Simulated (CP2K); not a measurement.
Crystal: AlPt3.

```
CELL_PARAMETERS angstrom
3.88993 0.00000 0.00000
0.00000 3.88993 0.00000
0.00000 0.00000 3.88993
ATOMIC_POSITIONS crystal
Pt 0.50000 0.00000 0.50000
Pt 0.50000 0.50000 0.00000
Pt 0.00000 0.50000 0.50000
Al 0.00000 0.00000 0.00000
```

The cell comes from a database or a generator and needn't be the stable form of this composition.

Program: CP2K 2026.2. Alike in all runs: task atomic charges; potentials or basis POTENTIAL_UZH Pt GTH-PBE-q18, Al GTH-PBE-q3; TZVP-MOLOPT-PBE-GTH basis; no spin polarisation; cell as given; k mesh 7 × 7 × 7; smearing fermi-dirac 0.05 eV.

Problem. Order these runs on this cell by their pressure, lowest first.
A. level PBEsol
B. level PBE
C. level BEEF-vdW; cutoff of the non-local correlation (Ry) 300
D. level r2SCAN
E. level BLYP

Solution. A (-2.4 GPa), D (0.6 GPa), B (5.0 GPa), C (8.6 GPa), E (16.3 GPa).

Caveats: the basis of atomic orbitals isn't converged, which shifts pressures, moduli and gaps; the potentials were made for another functional, which shifts forces and pressure (some runs).

Cost: 5 timed runs behind this (inputs of 4 atoms) took 67 s to 2.6 min of wall time each (median 71 s), on one thread of Arm Neoverse V2. Launch command: `OMP_NUM_THREADS=1 cp2k.psmp -i alpt3_charges.inp -o alpt3_charges.out`. The hosts were shared with other jobs, which can slow a run.
